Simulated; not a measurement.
**LiMnAs (P4/nmm): equation of state**

One table from this session's results is given with a row withheld; the runs are named, their logs left out.

Method: DFT PBE, scalar-relativistic, plane waves, PAW.

Spin polarisation is switched off on purpose; where the compound carries moments, volume, stiffness and gap are then not the real material's.

### Starting point

Symmetry: P4/nmm, No. 129, tetragonal system. Conventional cell: a = 3.849 Å, b = 3.849 Å, c = 6.139 Å, α = 90.00°, β = 90.00°, γ = 90.00°. Li (site symmetry -4m2) is surrounded by 4 As at 2.56 Å and 4 Li at 2.72 Å. Around Mn (site symmetry -4m2) lie 4 As at 2.37 Å and 4 Mn at 2.72 Å. As (site symmetry 4mm) has 4 Mn at 2.37 Å and 4 Li at 2.56 Å as nearest neighbours.

Structure file:

```cif
data_structure
_symmetry_space_group_name_H-M 'P 1'
_symmetry_Int_Tables_number 1
_cell_length_a 3.8487
_cell_length_b 3.8487
_cell_length_c 6.1390
_cell_angle_alpha 90.000
_cell_angle_beta 90.000
_cell_angle_gamma 90.000
_cell_volume 90.93
loop_
_atom_site_label
_atom_site_type_symbol
_atom_site_fract_x
_atom_site_fract_y
_atom_site_fract_z
_atom_site_occupancy
Li1 Li 0.00000 0.00000 0.50000 1
Li2 Li 0.50000 0.50000 0.50000 1
Mn1 Mn 0.00000 0.00000 0.00000 1
Mn2 Mn 0.50000 0.50000 0.00000 1
As1 As 0.00000 0.50000 0.77411 1
As2 As 0.50000 0.00000 0.22589 1
```

This cell comes from an earlier session at PBE: 15.155 Å³/atom at 0.00 GPa, on a 10×10×8 mesh.

Volume factors to run: 0.980, 1.020, 0.960, 1.040.

Set-up of the first run:

Input file input.yaml:

```yaml
crystal:
  lattice:
    - [3.8228609148, 0.0, 0.0]
    - [0.0, 3.8228609148, 0.0]
    - [0.0, 0.0, 6.0977567615]
  atoms:
    - { symbol: Li, position: [0.0, 0.0, 0.5] }
    - { symbol: Li, position: [0.5, 0.5, 0.5] }
    - { symbol: Mn, position: [0.0, 0.0, 0.0] }
    - { symbol: Mn, position: [0.5, 0.5, 0.0] }
    - { symbol: As, position: [0.0, 0.5, 0.7741141201] }
    - { symbol: As, position: [0.5, 0.0, 0.2258858799] }
basis:
  ecutwfc: 420
  ecutrho_ratio: 4
kpoints:
  mp_grid: { grid: [10, 10, 8] }
hamiltonian:
  xc: pbe
scf:
  occupations: { method: gaussian, width: 0.05 }
output:
  forces: true
  stress: true
  eigenvalues: true
relax:
  f_tol: 0.01
  max_steps: 40
  cell: { stress_tol: 0.1, fix: [volume] }
```

The run is started by

```bash
$ dft run input.yaml --threads 2 --pin off --max-ram 5120MiB --backend cpu --events-out ev --progress --plain --runs-dir out
```

Among the steps run: At 0.980 of the relaxed volume; Volume × 1.020; Scaling the volume by 0.960; Scaling the volume by 1.040.

One of the session's tables, all rows but one given; the rest of the session is left out.

It belongs to the step «The fit». 

| volume (Å³/atom) | energy (meV/atom) | pressure (GPa) |
| --- | --- | --- |
| 14.549 | 6.25 | 3.47 |
| 14.852 | 1.49 | 1.64 |
| 15.155 | 0.00 | 0.00 |
| 15.459 | ? | ? |
| 15.762 | 5.47 | -2.78 |

Q: Estimate the row for volume (Å³/atom) = 15.459 from the others.

Worked estimate for «energy (meV/atom)». A straight line through the neighbours (15.155, 0.00) and (15.762, 5.47) gives 0.00 + (5.47 − 0.00) × (15.459 − 15.155) / (15.762 − 15.155) = 2.74; a parabola fitted to 3 rows on both sides gives 1.33.

The run gave: energy (meV/atom): 1.44; pressure (GPa): -1.48. In «energy (meV/atom)» the line misses by +1.30 and the parabola by -0.11.

Timing: 5 of the runs behind this (inputs of 6 atoms) needed 35 to 71 s of wall time each (median 37 s), on 2 threads of Arm Neoverse V2. The hosts were shared, so the times are rough. The program was a development build.
